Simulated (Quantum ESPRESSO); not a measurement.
Here is a Quantum ESPRESSO 7.5 calculation.

The input run.py:

```python
import numpy as np
from ase.calculators.espresso import Espresso, EspressoProfile
import spglib
from ase import Atoms
from ase.io import read

atoms = read('TiPd.cif')
cell, pos, num = spglib.standardize_cell((atoms.cell[:], atoms.get_scaled_positions(), atoms.numbers), to_primitive=True, symprec=1e-4)
atoms = Atoms(numbers=num, cell=cell, scaled_positions=pos, pbc=True)

input_data = {
    'control': {'calculation': 'scf', 'prefix': 'pwscf', 'outdir': './tmp', 'tprnfor': True, 'tstress': True, 'disk_io': 'nowf'},
    'system': {'ecutwfc': 45.0, 'ecutrho': 360.0, 'nbnd': 21, 'occupations': 'smearing', 'smearing': 'fd', 'degauss': 0.00367493},
    'electrons': {'conv_thr': 4e-10, 'electron_maxstep': 120, 'mixing_beta': 0.5},
}
pseudopotentials = {'Pd': 'pd_pbesol_v1.4.uspp.F.UPF', 'Ti': 'ti_pbesol_v1.4.uspp.F.UPF'}
profile = EspressoProfile(command='mpirun -n 2 pw.x -nk 2', pseudo_dir='pseudo')
dft = Espresso(profile=profile, input_data=input_data, pseudopotentials=pseudopotentials, kpts=(8, 8, 8), koffset=(0, 0, 0))
atoms.calc = dft

print(f'energy {atoms.get_potential_energy():.8f} eV')
print('forces (eV/A)')
print(np.round(atoms.get_forces(), 6))
print('stress (eV/A^3, Voigt)')
print(np.round(atoms.get_stress(), 8))
print(f'Fermi level {dft.get_fermi_level():.4f} eV')
```

Contents of TiPd.cif:

```cif
data_TiPd
_cell_length_a 3.18000000
_cell_length_b 3.18000000
_cell_length_c 3.18000000
_cell_angle_alpha 90.00000000
_cell_angle_beta 90.00000000
_cell_angle_gamma 90.00000000
_space_group_name_H-M_alt 'Pm-3m'
_space_group_name_Hall '-P 4 2 3'
_space_group_IT_number 221
loop_
_space_group_symop_operation_xyz
'x,y,z'
'-x,-y,-z'
'-y,x,z'
'y,-x,-z'
'-x,-y,z'
'x,y,-z'
'y,-x,z'
'-y,x,-z'
'x,-y,-z'
'-x,y,z'
'-y,-x,-z'
'y,x,z'
'-x,y,-z'
'x,-y,z'
'y,x,-z'
'-y,-x,z'
'z,x,y'
'-z,-x,-y'
'z,-y,x'
'-z,y,-x'
'z,-x,-y'
'-z,x,y'
'z,y,-x'
'-z,-y,x'
'-z,x,-y'
'z,-x,y'
'-z,-y,-x'
'z,y,x'
'-z,-x,y'
'z,x,-y'
'-z,y,x'
'z,-y,-x'
'y,z,x'
'-y,-z,-x'
'x,z,-y'
'-x,-z,y'
'-y,z,-x'
'y,-z,x'
'-x,z,y'
'x,-z,-y'
'-y,-z,x'
'y,z,-x'
'-x,-z,-y'
'x,z,y'
'y,-z,-x'
'-y,z,x'
'x,-z,y'
'-x,z,-y'
loop_
_atom_site_label
_atom_site_type_symbol
_atom_site_symmetry_multiplicity
_atom_site_Wyckoff_symbol
_atom_site_fract_x
_atom_site_fract_y
_atom_site_fract_z
_atom_site_occupancy
Pd1 Pd 1 a 0.0000000000 0.0000000000 0.0000000000 1
Ti1 Ti 1 b 0.5000000000 0.5000000000 0.5000000000 1
```

Potentials or basis: GBRV 1.5 PBEsol.

Launch:

```console
$ OMP_NUM_THREADS=1 python run.py
```

Question: Predict the pressure.

Answer: -7.0 GPa.

Question: Estimate the band gap on the k mesh.

Answer: None (metal or under the smearing width).

Time and hardware: the PBEsol single point behind this (2 atoms in its input) took 13 s on 2 MPI ranks of Arm Neoverse V2. The host was shared, so the time is rough.
